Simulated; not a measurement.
## InTe: computed DOS

```cif
data_structure
_symmetry_space_group_name_H-M 'Fm-3m'
_symmetry_Int_Tables_number 225
_cell_length_a 5.7700
_cell_length_b 5.7700
_cell_length_c 5.7700
_cell_angle_alpha 90.000
_cell_angle_beta 90.000
_cell_angle_gamma 90.000
_cell_volume 192.10
loop_
_atom_site_label
_atom_site_type_symbol
_atom_site_symmetry_multiplicity
_atom_site_Wyckoff_symbol
_atom_site_fract_x
_atom_site_fract_y
_atom_site_fract_z
_atom_site_occupancy
In1 In 4 a 0.00000 0.00000 0.00000 1
Te1 Te 4 b 0.50000 0.00000 0.00000 1
```

The runs use the primitive cell with vectors (0.000, 2.885, 2.885), (2.885, 0.000, 2.885), (2.885, 2.885, 0.000) Å, to which the k mesh refers.

The geometry is COD entry 1537681, unchecked; take it as a test cell.

No spin–orbit coupling, which matters for the heavy atoms here.

Method: DFT, PBEsol, all-electron LAPW, scalar-relativistic.

Sampling and basis: a Γ-centred 10×10×10 k mesh, Fermi–Dirac smearing of 0.03 eV, basis error target 0.5 meV/atom, no spin polarisation.

States per eV and cell, averaged over 0.4 eV, from -8.6 to 2.0 eV, with energies (bin centres) from the Fermi level; empty bins are left out. 

```
E (eV)  total
  -8.5   0.12
  -8.1   0.48
  -7.7   0.89
  -7.3   1.11
  -6.9   1.16
  -6.5   0.44
  -6.1   0.59
  -5.7   0.69
  -5.3   0.80
  -4.9   0.86
  -4.5   1.17
  -4.1   1.21
  -3.7   1.19
  -3.3   1.15
  -2.9   1.14
  -2.5   1.18
  -2.1   1.20
  -1.7   0.44
  -1.3   0.34
  -0.9   0.44
  -0.5   0.58
  -0.1   0.89
   0.3   0.96
   0.7   0.65
   1.1   0.32
   1.5   0.28
   1.9   0.95
```

Run time: the run behind this (2 atoms in its input) took 25 s (wall time) on one thread of Arm Neoverse V2, with a peak memory of 0.39 GiB. The command was `dft run input.yaml --threads 1 --pin off --max-ram 3072MiB --backend cpu --events-out ev --progress --plain --runs-dir out`. The host was shared, so the time is rough. The program was a development build.
